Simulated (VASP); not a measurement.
# NaCN (Imm2) in VASP: notebook, part 2 of 2

VASP 6.6.1. Earlier steps stand in the parts before.

## 4. Single point, HSE(alpha, omega)

Input file POSCAR:

```
NaCN
1.0
   -1.8428260000      2.8052120000      2.4148660000
    1.8428260000     -2.8052120000      2.4148660000
    1.8428260000      2.8052120000     -2.4148660000
Na N C
1 1 1
Direct
    0.0114180000      0.0114180000      0.0000000000
    0.3724510000      0.8724510000      0.5000000000
    0.6161310000      0.1161310000      0.5000000000
```

Input file INCAR.step1:

```
SYSTEM = NaCN
ALGO = Normal ; EDIFF = 1E-5
ENCUT = 520 ; GGA = PE
ISIF = 2 ; ISMEAR = -1
LASPH = .True. ; LCHARG = .False.
LREAL = .False. ; LWAVE = .True.
NBANDS = 15 ; NELM = 80
PREC = Accurate ; SIGMA = 0.05
```

Input file INCAR.step2:

```
SYSTEM = NaCN
AEXX = 0.25 ; ALGO = Normal
EDIFF = 1E-6 ; ENCUT = 520
GGA = PE ; HFSCREEN = 0.2
ISIF = 2 ; ISMEAR = -1
ISTART = 1 ; LASPH = .True.
LCHARG = .False. ; LHFCALC = .True.
LREAL = .False. ; LWAVE = .False.
NBANDS = 15 ; NELM = 80
PREC = Accurate ; PRECFOCK = Fast
SIGMA = 0.05
```

Input file KPOINTS:

```
k-points
0
Gamma
  5 5 5
  0 0 0
```

Potentials or basis: VASP PAW PBE potentials, release 64 (Na_pv, N, C).

The run is started by

```bash
> cat potpaw_PBE.64/Na_pv/POTCAR potpaw_PBE.64/N/POTCAR potpaw_PBE.64/C/POTCAR > POTCAR
> cp INCAR.step1 INCAR
> mpirun -np 1 vasp_std > vasp.out
> cp INCAR.step2 INCAR
> mpirun -np 1 vasp_std > vasp.out
```

OUTCAR:

```text
SYSTEM = NaCN
   AEXX = 0.25
   EDIFF = 1E-6
   ENCUT = 520
   GGA = PE
   HFSCREEN = 0.2
   ISIF = 2
   ISMEAR = -1
   ISTART = 1
   LASPH = .True.
   LHFCALC = .True.
   LREAL = .False.
   NELM = 80
   PREC = Accurate
   PRECFOCK = Fast

 ion  position               nearest neighbor table
   1  0.011  0.011  0.000-
   2  0.372  0.872  0.500-   3 1.18
   3  0.616  0.116  0.500-   2 1.18

  LATTYP: Found a body centered orthorhombic cell.
 ALAT       =     3.6856520000
 B/A-ratio  =     1.3104145481
 C/A-ratio  =     1.5222337866

  Lattice vectors:

 A1 = (   1.8428260000,  -2.8052120000,  -2.4148660000)
 A2 = (  -1.8428260000,  -2.8052120000,   2.4148660000)
 A3 = (  -1.8428260000,   2.8052120000,  -2.4148660000)

Analysis of symmetry for initial positions (statically):
=====================================================================
 Subroutine PRICEL returns:
 Original cell was already a primitive cell.

 Routine SETGRP: Setting up the symmetry group for a
 body centered orthorhombic supercell.

 Subroutine GETGRP returns: Found  4 space group operations
 (whereof  4 operations were pure point group operations)
 out of a pool of  8 trial point group operations.

The static configuration has the point symmetry C_2v.

Analysis of symmetry for dynamics (positions and initial velocities):
=====================================================================
 Subroutine PRICEL returns:
 Original cell was already a primitive cell.

 Routine SETGRP: Setting up the symmetry group for a
 body centered orthorhombic supercell.

 Subroutine GETGRP returns: Found  4 space group operations
 (whereof  4 operations were pure point group operations)
 out of a pool of  8 trial point group operations.

The dynamic configuration has the point symmetry C_2v.

 Subroutine INISYM returns: Found  4 space group operations
 (whereof  4 operations are pure point group operations),
 and found     1 'primitive' translations

[... 130 lines left out ...]
   HFSCREENC=   0.2000 screening length for correlation (either q_TF or 0.3 A-1)
   ENCUTFOCK=  -1.0 apply spherical cutoff to Coloumb kernel
   IVDW    =     0    specifies the selected vdW correction
   LEPSILON=     F    determine dielectric tensor
   LRPA    =     F    only Hartree local field effects (RPA)
 non-spin polarized calculation
  energy-cutoff  :      520.00
  volume of cell :       49.93
 maximum number of plane-waves:      1357
  NGX = 18; NGY = 18; NGZ = 18

 number of electron      16.0000002 magnetization

 Free energy of the ion-electron system (eV)
  ---------------------------------------------------
  ext. energy  EPLUGINS =         0.00000000
  ---------------------------------------------------
  free energy    TOTEN  =       -22.86175586 eV

  energy without entropy =      -22.86175586  energy(sigma->0) =      -22.86175586

 E-fermi :  -2.1974     XC(G=0):  -6.6510

 val. band max:       -3.3593372373   @ k =   0.2000   0.4000   0.0000
 cond. band min:       3.8796368394   @ k =   0.0000   0.4000   0.0000
 fundamental gap:      7.2389740767
 Fermi energy:        -2.1973867139

 k-point     1 :       0.0000    0.0000    0.0000
  band No.  band energies     occupation
      1     -25.8046      2.00000
      2     -25.7898      2.00000
      3     -25.7561      2.00000
      4     -19.9928      2.00000
      5      -6.7346      2.00000
      6      -4.9526      2.00000
      7      -4.1891      2.00000
      8      -3.9685      2.00000
      9       4.1854      0.00000
     10       5.8104      0.00000
     11       6.8615      0.00000
     12      11.8170      0.00000
     13      11.8574      0.00000
     14      12.9449      0.00000
[... 401 lines left out ...]
      2     -25.7963      2.00000
      3     -25.7569      2.00000
      4     -19.9336      2.00000
      5      -7.4546      2.00000
      6      -4.6047      2.00000
      7      -4.0818      2.00000
      8      -3.7884      2.00000
      9       4.4976      0.00000
     10       5.8995      0.00000
     11       6.6348      0.00000
     12      10.2576      0.00000
     13      12.2973      0.00000
     14      12.8662      0.00000
     15      13.9892      0.00000

 [... further k-points ...]
[... 5 lines left out ...]
  --------------------------------------------------------------------------------------
  -------------------------------------------------------------------------------------
  Total       -0.1690183     -0.1114601     -1.1171150      0.0000000      0.0000000      0.0000000
  in kB       -5.4230194     -3.5762435    -35.8430888      0.0000000      0.0000000      0.0000000
  external PRESSURE =     -14.9474506 kB  Pullay stress =       0.0000000 kB

 VOLUME and BASIS-vectors are now :
 -----------------------------------------------------------------------------
  energy-cutoff  :      520.00
  volume of cell :       49.93
      direct lattice vectors                 reciprocal lattice vectors
    -1.842826000  2.805212000  2.414866000     0.000000000  0.178239648  0.207050826
     1.842826000 -2.805212000  2.414866000     0.271322415  0.000000000  0.207050826
     1.842826000  2.805212000 -2.414866000     0.271322415  0.178239648  0.000000000

 POSITION                                       TOTAL-FORCE (eV/Angst)
 -----------------------------------------------------------------------------------
      0.00000      0.00000      0.05515        -0.000000      0.000000      0.088052
      1.84283     -0.00000      1.79884         0.000000     -0.000000      0.910059
     -0.00000      2.80521      0.56088        -0.000000      0.000000     -0.998111
 -----------------------------------------------------------------------------------
    total drift:                               -0.000002      0.000000      0.001757

  FREE ENERGIE OF THE ION-ELECTRON SYSTEM (eV)
  ---------------------------------------------------
  free  energy   TOTEN  =       -22.8617558557 eV

  energy  without entropy=      -22.8617558556  energy(sigma->0) =      -22.86175586
```

It took 5.3 min on 1 thread of Intel Xeon 6975P-C (Granite Rapids), shared host; peak memory 0.29 GiB.

What came out:

```yaml
Free_energy: -22.8618 eV
Pressure: -1.5 GPa
Largest_force: 0.998 eV/Å
Band_gap_on_the_k_mesh: 7.24 eV, indirect (least direct gap 7.29 eV)
```

Forces on the atoms (eV/Å):
```
Na   0.000  0.000  0.088
N    0.000  0.000  0.910
C    0.000  0.000 -0.998
```

Caveat: the k mesh is coarse (spacing up to 0.43 Å⁻¹), so the values aren't converged, least of all with exact exchange; the standard files for N, O and F lose accuracy on very short bonds; the PAW data sets were made with another functional, which shifts forces and pressure a little; an odd mesh through Γ misses points on the zone boundary, where band edges often lie.

## 5. Single point, HSE(alpha, omega)

POSCAR is that of step 4.

INCAR.step1 is that of step 4.

Changes to INCAR.step2 since step 4:

```diff
@@ -3,3 +3,3 @@
 EDIFF = 1E-6 ; ENCUT = 520
-GGA = PE ; HFSCREEN = 0.2
+GGA = PE ; HFSCREEN = 0.3
 ISIF = 2 ; ISMEAR = -1
```

KPOINTS is that of step 4.

Potentials or basis: VASP PAW PBE potentials, release 64 (Na_pv, N, C).

The run is started by

```bash
> cat potpaw_PBE.64/Na_pv/POTCAR potpaw_PBE.64/N/POTCAR potpaw_PBE.64/C/POTCAR > POTCAR
> cp INCAR.step1 INCAR
> mpirun -np 1 vasp_std > vasp.out
> cp INCAR.step2 INCAR
> mpirun -np 1 vasp_std > vasp.out
```

OUTCAR:

```text
SYSTEM = NaCN
   AEXX = 0.25
   EDIFF = 1E-6
   ENCUT = 520
   GGA = PE
   HFSCREEN = 0.3
   ISIF = 2
   ISMEAR = -1
   ISTART = 1
   LASPH = .True.
   LHFCALC = .True.
   LREAL = .False.
   NELM = 80
   PREC = Accurate
   PRECFOCK = Fast

 ion  position               nearest neighbor table
   1  0.011  0.011  0.000-
   2  0.372  0.872  0.500-   3 1.18
   3  0.616  0.116  0.500-   2 1.18

  LATTYP: Found a body centered orthorhombic cell.
 ALAT       =     3.6856520000
 B/A-ratio  =     1.3104145481
 C/A-ratio  =     1.5222337866

  Lattice vectors:

 A1 = (   1.8428260000,  -2.8052120000,  -2.4148660000)
 A2 = (  -1.8428260000,  -2.8052120000,   2.4148660000)
 A3 = (  -1.8428260000,   2.8052120000,  -2.4148660000)

Analysis of symmetry for initial positions (statically):
=====================================================================
 Subroutine PRICEL returns:
 Original cell was already a primitive cell.

 Routine SETGRP: Setting up the symmetry group for a
 body centered orthorhombic supercell.

 Subroutine GETGRP returns: Found  4 space group operations
 (whereof  4 operations were pure point group operations)
 out of a pool of  8 trial point group operations.

The static configuration has the point symmetry C_2v.

Analysis of symmetry for dynamics (positions and initial velocities):
=====================================================================
 Subroutine PRICEL returns:
 Original cell was already a primitive cell.

 Routine SETGRP: Setting up the symmetry group for a
 body centered orthorhombic supercell.

 Subroutine GETGRP returns: Found  4 space group operations
 (whereof  4 operations were pure point group operations)
 out of a pool of  8 trial point group operations.

The dynamic configuration has the point symmetry C_2v.

 Subroutine INISYM returns: Found  4 space group operations
 (whereof  4 operations are pure point group operations),
 and found     1 'primitive' translations

[... 130 lines left out ...]
   HFSCREENC=   0.3000 screening length for correlation (either q_TF or 0.3 A-1)
   ENCUTFOCK=  -1.0 apply spherical cutoff to Coloumb kernel
   IVDW    =     0    specifies the selected vdW correction
   LEPSILON=     F    determine dielectric tensor
   LRPA    =     F    only Hartree local field effects (RPA)
 non-spin polarized calculation
  energy-cutoff  :      520.00
  volume of cell :       49.93
 maximum number of plane-waves:      1357
  NGX = 18; NGY = 18; NGZ = 18

 number of electron      16.0000002 magnetization

 Free energy of the ion-electron system (eV)
  ---------------------------------------------------
  ext. energy  EPLUGINS =         0.00000000
  ---------------------------------------------------
  free energy    TOTEN  =       -22.31450991 eV

  energy without entropy =      -22.31450991  energy(sigma->0) =      -22.31450991

 E-fermi :  -2.0486     XC(G=0):  -6.8043

 val. band max:       -3.1825137835   @ k =   0.2000   0.4000   0.0000
 cond. band min:       3.7416309744   @ k =   0.0000   0.4000   0.0000
 fundamental gap:      6.9241447579
 Fermi energy:        -2.0486157972

 k-point     1 :       0.0000    0.0000    0.0000
  band No.  band energies     occupation
      1     -25.6033      2.00000
      2     -25.5884      2.00000
      3     -25.5548      2.00000
      4     -19.7852      2.00000
      5      -6.5500      2.00000
      6      -4.7543      2.00000
      7      -4.0192      2.00000
      8      -3.7985      2.00000
      9       4.0453      0.00000
     10       5.6517      0.00000
     11       6.7290      0.00000
     12      11.6959      0.00000
     13      11.7172      0.00000
     14      12.8075      0.00000
[... 401 lines left out ...]
      2     -25.5949      2.00000
      3     -25.5556      2.00000
      4     -19.7265      2.00000
      5      -7.2602      2.00000
      6      -4.4286      2.00000
      7      -3.9104      2.00000
      8      -3.6064      2.00000
      9       4.3574      0.00000
     10       5.7402      0.00000
     11       6.5069      0.00000
     12      10.1225      0.00000
     13      12.1542      0.00000
     14      12.7274      0.00000
     15      13.8493      0.00000

 [... further k-points ...]
[... 5 lines left out ...]
  --------------------------------------------------------------------------------------
  -------------------------------------------------------------------------------------
  Total       -0.1665066     -0.1074000     -1.0683338      0.0000000      0.0000000      0.0000000
  in kB       -5.3424311     -3.4459728    -34.2779237      0.0000000      0.0000000      0.0000000
  external PRESSURE =     -14.3554425 kB  Pullay stress =       0.0000000 kB

 VOLUME and BASIS-vectors are now :
 -----------------------------------------------------------------------------
  energy-cutoff  :      520.00
  volume of cell :       49.93
      direct lattice vectors                 reciprocal lattice vectors
    -1.842826000  2.805212000  2.414866000     0.000000000  0.178239648  0.207050826
     1.842826000 -2.805212000  2.414866000     0.271322415  0.000000000  0.207050826
     1.842826000  2.805212000 -2.414866000     0.271322415  0.178239648  0.000000000

 POSITION                                       TOTAL-FORCE (eV/Angst)
 -----------------------------------------------------------------------------------
      0.00000      0.00000      0.05515        -0.000000     -0.000000      0.087654
      1.84283     -0.00000      1.79884         0.000000     -0.000000      0.870990
     -0.00000      2.80521      0.56088         0.000000      0.000000     -0.958645
 -----------------------------------------------------------------------------------
    total drift:                               -0.000002      0.000000      0.001982

  FREE ENERGIE OF THE ION-ELECTRON SYSTEM (eV)
  ---------------------------------------------------
  free  energy   TOTEN  =       -22.3145099107 eV

  energy  without entropy=      -22.3145099107  energy(sigma->0) =      -22.31450991
```

OSZICAR.step1:

```text
N       E                     dE             d eps       ncg     rms          rms(c)
DAV:   1     0.105202238425E+03    0.10520E+03   -0.77543E+03   810   0.112E+03
DAV:   2    -0.122214354542E+02   -0.11742E+03   -0.10640E+03   922   0.300E+02
DAV:   3    -0.213496205436E+02   -0.91282E+01   -0.90187E+01  1013   0.786E+01
DAV:   4    -0.215068126922E+02   -0.15719E+00   -0.15712E+00   908   0.121E+01
DAV:   5    -0.215100797543E+02   -0.32671E-02   -0.32670E-02  1020   0.166E+00    0.828E+00
DAV:   6    -0.196621904911E+02    0.18479E+01   -0.23454E+00   989   0.216E+01    0.417E+00
DAV:   7    -0.194273660545E+02    0.23482E+00   -0.60171E-01  1027   0.570E+00    0.214E+00
DAV:   8    -0.194130486646E+02    0.14317E-01   -0.11009E-01   929   0.234E+00    0.109E+00
DAV:   9    -0.194157328402E+02   -0.26842E-02   -0.98166E-03   838   0.923E-01    0.139E-01
DAV:  10    -0.194157676167E+02   -0.34777E-04   -0.80512E-04   993   0.269E-01    0.783E-02
DAV:  11    -0.194159803335E+02   -0.21272E-03   -0.41921E-04   852   0.142E-01    0.235E-02
DAV:  12    -0.194160027489E+02   -0.22415E-04   -0.31987E-05   894   0.505E-02    0.805E-03
DAV:  13    -0.194160029869E+02   -0.23808E-06   -0.17040E-06   636   0.136E-02
   1 F= -.19416003E+02 E0= -.19416003E+02  d E =-.100889E-09
```

It took 5.3 min on 1 thread of Intel Xeon 6975P-C (Granite Rapids), shared host; peak memory 0.29 GiB.

What came out:

```
Free energy            : -22.3145 eV
Pressure               : -1.4 GPa
Largest force          : 0.959 eV/Å
Band gap on the k mesh : 6.92 eV, indirect (least direct gap 6.98 eV)
```

Forces on the atoms (eV/Å):
```
Na   0.000  0.000  0.088
N    0.000  0.000  0.871
C    0.000  0.000 -0.959
```

Levels at points of the mesh, in eV from the valence-band top:
```tsv
k point	band 4	band 5	band 6	band 7	band 8	band 9	band 10	band 11	band 12	band 13
(0.00, 0.00, 0.00)	-16.60	-3.37	-1.57	-0.84	-0.62	7.23	8.83	9.91	14.88	14.90
```

Caveat: the k mesh is coarse (spacing up to 0.43 Å⁻¹), so the values aren't converged, least of all with exact exchange; the standard files for N, O and F lose accuracy on very short bonds; the PAW data sets were made with another functional, which shifts forces and pressure a little; an odd mesh through Γ misses points on the zone boundary, where band edges often lie.

## 6. Single point, HSE(alpha, omega)

POSCAR is that of step 5.

INCAR.step1 is that of step 5.

Changes to INCAR.step2 since step 5:

```diff
@@ -3,3 +3,3 @@
 EDIFF = 1E-6 ; ENCUT = 520
-GGA = PE ; HFSCREEN = 0.3
+GGA = PE ; HFSCREEN = 0.4
 ISIF = 2 ; ISMEAR = -1
```

KPOINTS is that of step 5.

Potentials or basis: VASP PAW PBE potentials, release 64 (Na_pv, N, C).

The run is started by

```bash
> cat potpaw_PBE.64/Na_pv/POTCAR potpaw_PBE.64/N/POTCAR potpaw_PBE.64/C/POTCAR > POTCAR
> cp INCAR.step1 INCAR
> mpirun -np 1 vasp_std > vasp.out
> cp INCAR.step2 INCAR
> mpirun -np 1 vasp_std > vasp.out
```

Run time: 5.3 min. Hardware: 1 thread of Intel Xeon 6975P-C (Granite Rapids), shared host; peak memory 0.29 GiB.

Results (log left out):

* Free energy: -21.8423 eV
* Pressure: -1.3 GPa
* Largest force: 0.891 eV/Å
* Band gap on the k mesh: 6.66 eV, indirect (least direct gap 6.71 eV)

Forces in eV/Å, atoms in the order of the input:
```
Na   0.000  0.000  0.087
N    0.000  0.000  0.804
C    0.000  0.000 -0.891
```

Stress tensor (GPa, compression positive):
```
-0.53  0.00  0.00
 0.00 -0.33  0.00
 0.00  0.00 -3.17
```

Levels at points of the mesh, in eV from the valence-band top:
```tsv
k point	band 5	band 6	band 7	band 8	band 9	band 10	band 11	band 12
(0.00, 0.00, 0.00)	-3.36	-1.55	-0.85	-0.63	6.96	8.54	9.65	14.63
```

Caveat: the k mesh is coarse (spacing up to 0.43 Å⁻¹), so the values aren't converged, least of all with exact exchange; the standard files for N, O and F lose accuracy on very short bonds; the PAW data sets were made with another functional, which shifts forces and pressure a little; an odd mesh through Γ misses points on the zone boundary, where band edges often lie.

## 7. Overview

| screening parameter | gap on the mesh (eV) | pressure (GPa) | largest force (eV/Å) |
| --- | --- | --- | --- |
| 0.1 | 7.60 | -1.5 | 1.01 |
| 0.15 | 7.42 | -1.5 | 1.01 |
| 0.2 | 7.24 | -1.5 | 1.00 |
| 0.3 | 6.92 | -1.4 | 0.96 |
| 0.4 | 6.66 | -1.3 | 0.89 |

Alike in all rows: task single point; level HSE(alpha, omega); potentials or basis VASP PAW PBE potentials, release 64 (Na_pv, N, C); no spin polarisation; cell as given; k mesh 5 × 5 × 5; cutoff (eV) 520; smearing fermi-dirac 0.05 eV; the mesh is coarse, so values aren't converged.

Caveats: all runs use coarse meshes; the standard files for N, O and F lose accuracy on very short bonds; the PAW data sets were made with another functional, which shifts forces and pressure a little; an odd mesh through Γ misses points on the zone boundary, where band edges often lie.

Total energies depend on the potentials used, so only differences within one code and one set of settings carry meaning.
